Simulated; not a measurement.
**Calculated electric field gradients for K3H5Pt**

The cell is a computed structure from the Materials Project (it need not be an observed phase).

Space group P4/mbm (No. 127); a = 7.3601, c = 5.7141 Å.

| site | Wyckoff | site symmetry | x | y | z |
| --- | --- | --- | --- | --- | --- |
| K1 | 2a | 4/m.. | 0.5000 | 0.5000 | 0.0000 |
| K3 | 4h | m.2m | 0.1838 | 0.6838 | 0.5000 |
| H7 | 2b | 4/m.. | 0.5000 | 0.5000 | 0.5000 |
| H9 | 8k | ..m | 0.6131 | 0.1131 | 0.7986 |
| Pt | 2d | m.mm | 0.5000 | 0.0000 | 0.0000 |

One atom of each set is listed.

Computed with an electronic-structure code: DFT, r2SCAN, plane waves and PAW, scalar-relativistic, 500 eV cutoff, Γ-centred 4×4×5 k-points, Fermi–Dirac smearing 0.05 eV.

V_zz is the principal component of the electric field gradient with the largest magnitude, η = (V_xx − V_yy)/V_zz and C_Q = eQV_zz/h. ν_Q = 3|C_Q|/[2I(2I − 1)].

³⁹K: I = 3/2, Q = 60.30 mb; ²H: I = 1, Q = 2.858 mb. Q values from Pyykkö, Mol. Phys. 116, 1328 (2018).

```json
{"site": "K1", "atoms": "2", "first shell": "10 H at 2.86–3.18 Å", "C_Q (MHz)": "-1.32", "η": "0.00", "ν_Q (MHz)": "0.658"}
{"site": "K3", "atoms": "4", "first shell": "8 H at 2.69–2.82 Å", "C_Q (MHz)": "-1.75", "η": "0.20", "ν_Q (MHz)": "0.877"}
{"site": "H7", "atoms": "2", "first shell": "6 K at 2.69–2.86 Å", "C_Q (MHz)": "-0.003", "η": "0.00", "ν_Q (MHz)": "0.005"}
{"site": "H9", "atoms": "8", "first shell": "1 Pt at 1.65 Å; also 5 K at 2.72–3.18 Å", "C_Q (MHz)": "0.091", "η": "0.04", "ν_Q (MHz)": "0.137"}
```

An axis of threefold or higher order runs through K1 and H7, so V_zz lies along it and η is zero. At H9 V_zz points along its bond to Pt (within 1°).

Pt has no stable isotope with a ground-state quadrupole moment in the table, so these sites are left out.

Without spin–orbit coupling the gradients at and beside Pt can be off by some per cent, at some sites by more.

The run took 29 s of wall time (29 s of CPU time) and 1.2 GiB at its peak, on 1 thread of Intel Xeon 6975P-C (Granite Rapids) (x86_64; 24 cores open to the job, memory cap 2.5 GiB, no GPU), a shared host with a load of 0.5 a core.
